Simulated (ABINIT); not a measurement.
The system is ZrSeS.

```xyz
3
Lattice="3.7500 0.0000 0.0000 -1.8750 3.2476 0.0000 0.0000 0.0000 6.2348" Properties=species:S:1:pos:R:3 pbc="T T T"
Zr    0.0000    0.0000    0.0780
Se    1.8750    1.0825    4.6972
S     0.0000    2.1651    1.4596
```

The cell comes from a database or a generator and needn't be the stable form of this composition.

| Item | Value |
| --- | --- |
| Program | ABINIT 10.8.3 (patched build) |
| Task | relaxation of cell and atoms |
| Functional | LDA |
| Potentials or basis | JTH PAW LDA v2.0 |
| Cutoff | 544 eV |
| k mesh | 8 × 8 × 5 |
| Occupations | fermi-dirac, width 0.05 eV |
| Spin | no spin polarisation |

At the start: pressure -4.4 GPa; volume 25.31 Å³/atom.

**Question.** How do energy, volume and symmetry change on relaxing?

**Answer.** Over 12 steps the energy falls by 31.8 meV/atom and the volume is 22.32 Å³/atom (-11.8 %); space group P3m1 (No. 156, to 0.05 Å).

Step by step:
| step | energy change (eV) | largest force (eV/Å) | pressure (GPa) | volume (Å³) |
| --- | --- | --- | --- | --- |
| 1 | 0.0000 | 0.3364 | -4.43 | 75.93 |
| 2 | -0.0268 | 0.1604 | -3.25 | 74.91 |
| 3 | -0.0676 | 0.2458 | 0.03 | 71.26 |
| 4 | -0.0741 | 0.2075 | 0.20 | 70.06 |
| 5 | -0.0775 | 0.0574 | -0.06 | 69.09 |
| 6 | -0.0790 | 0.0264 | -0.19 | 69.29 |
| 7 | -0.0852 | 0.0951 | -0.41 | 69.19 |
| 8 | -0.0926 | 0.1504 | -0.33 | 68.05 |
| 9 | -0.0947 | 0.0964 | 0.32 | 66.73 |
| 10 | -0.0948 | 0.0816 | -0.19 | 67.15 |
| 11 | -0.0953 | 0.0096 | 0.01 | 66.99 |
| 12 | -0.0953 | 0.0026 | 0.00 | 66.96 |

Final structure:
```cif
data_structure
_symmetry_space_group_name_H-M 'P 1'
_symmetry_Int_Tables_number 1
_cell_length_a 3.6474
_cell_length_b 3.6474
_cell_length_c 5.8114
_cell_angle_alpha 90.000
_cell_angle_beta 90.000
_cell_angle_gamma 120.000
_cell_volume 66.96
loop_
_atom_site_label
_atom_site_type_symbol
_atom_site_fract_x
_atom_site_fract_y
_atom_site_fract_z
_atom_site_occupancy
Zr1 Zr 0.00000 0.00000 0.01329 1
Se1 Se 0.66667 0.33333 0.73303 1
S1 S 0.33333 0.66667 0.25368 1
```

Run time: a run of the LDA cell relaxation behind this (3 atoms in its input) took 5 min of wall time on one thread of AMD EPYC 9R45 (Zen 5). The command was `abinit run.abi > log 2>&1`. The host was shared, so the time is rough.
